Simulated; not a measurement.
**Straining LiHg**

Method: DFT r2SCAN, scalar-relativistic, plane waves, PAW. (500 eV cutoff, 12×12×12 k-mesh, Gaussian smearing of 0.10 eV, no spin polarisation)

Reference structure (relaxed):

```
CELL_PARAMETERS angstrom
3.29486 0.00000 0.00000
0.00000 3.29486 0.00000
0.00000 0.00000 3.29486
ATOMIC_POSITIONS crystal
Li 0.00000 0.00000 0.00000
Hg 0.50000 0.50000 0.50000
```

Deformation: all cell vectors scaled alike, the atoms relaxed, all within the symmetry that the strain leaves. Energies are extrapolated to zero smearing. Stress is positive in compression, on the Cartesian axes of the cell above.

Spin–orbit coupling is left out, which can shift energies with elements as heavy as these.

Strains computed: -6.0, -4.0, -2.0, +2.0, +4.0, +6.0 %.

(1) At which strain does the energy stand 8.0 meV/atom over the relaxed crystal with σxx = 2.62, σyy = 2.62, σzz = 2.62 GPa?

Answers

(1) -2.0 %.

Timing: 7 of the runs behind this (r2SCAN single point; inputs of 2 atoms) took 2.5 to 4.6 s of wall time each (median 3.4 s), on one thread (processor not recorded). The program was a development build.
